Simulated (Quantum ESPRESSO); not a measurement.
InTe under changes of volume

One of the cells (29.259 Å³/atom); the others are scaled copies at fixed shape and fractional positions:

```
Te In
1.0
     3.88236    0.00000    0.00000
     0.00000    3.88236    0.00000
     0.00000    0.00000    3.88236
Te In
1 1
Direct
  0.50000 0.50000 0.50000
  0.00000 0.00000 0.00000
```

The cell comes from a database or a generator and needn't be the stable form of this composition.

```yaml
Program: Quantum ESPRESSO 7.5
Functional: PBE
Potentials_or_basis: SSSP 1.3 efficiency PBE
Cutoff: 748 eV
Density_cutoff: 5987 eV
k_mesh: 7 × 7 × 7
Occupations: fermi-dirac, width 0.05 eV
Spin: no spin polarisation
```

```csv
volume (Å³/atom),energy over the lowest point (meV/atom),pressure (GPa)
27.503,11.88,2.2
28.088,5.59,1.5
28.674,?,?
29.259,0.00,0.0
29.844,1.34,-0.7
30.429,5.22,-1.3
31.014,11.32,-1.9
```

Task: What does the run at 28.674 Å³/atom give?

Result: Energy over the lowest point 1.47 meV/atom; pressure 0.7 GPa.

Worked out: A Birch-Murnaghan fit of order 3 (a polynomial in V^(-2/3)) to the other rows has its minimum at 29.28 Å³/atom with B0 = V·E''(V) = 35 GPa (rough, since the energies scatter). It gives 1.53 meV/atom at 28.674 Å³/atom, against the run's 1.47, and -dE/dV = 0.7 GPa, against 0.7.

Energies are extrapolated to zero smearing.

Timing: 7 timed runs behind this (PBE single point; inputs of 2 atoms) needed 20 to 22 s of wall time each (median 21 s), on one thread of Arm Neoverse V1. Launch command: `OMP_NUM_THREADS=1 pw.x -in pw.in > pw.out`. The hosts were shared with other jobs, which can slow a run.
